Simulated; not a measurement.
## CaC$_{2}$: zone-centre modes

These are results of DFT PBE, scalar-relativistic, plane waves, PAW, not measurements. Settings: plane waves to 420 eV, k-mesh 10×10×10 (Γ-centred), Gaussian smearing 0.05 eV. No spin polarisation.

Reference structure (relaxed at this level; it needn't be the usual structure):

```xyz
3
Lattice="-1.9448 1.9448 3.1958 1.9448 -1.9448 3.1958 1.9448 1.9448 -3.1958" Properties=species:S:1:pos:R:3 pbc="T T T"
Ca    0.0000    0.0000    0.0000
C     0.0000    0.0000    3.8260
C     0.0000    0.0000    2.5656
```

Harmonic modes by finite displacements of 0.02 Å, without the LO–TO term.

At this geometry, is the structure stable against these modes?

Yes: no mode is imaginary beyond 10 cm⁻¹, and only the three translations lie near zero.

List the wavenumbers in cm⁻¹.

0, 0, 0, 213, 213, 297, 297, 301, 1862.

Cost: 1 run of about 0.73 core-minutes, on Arm Neoverse V1 (shared hosts).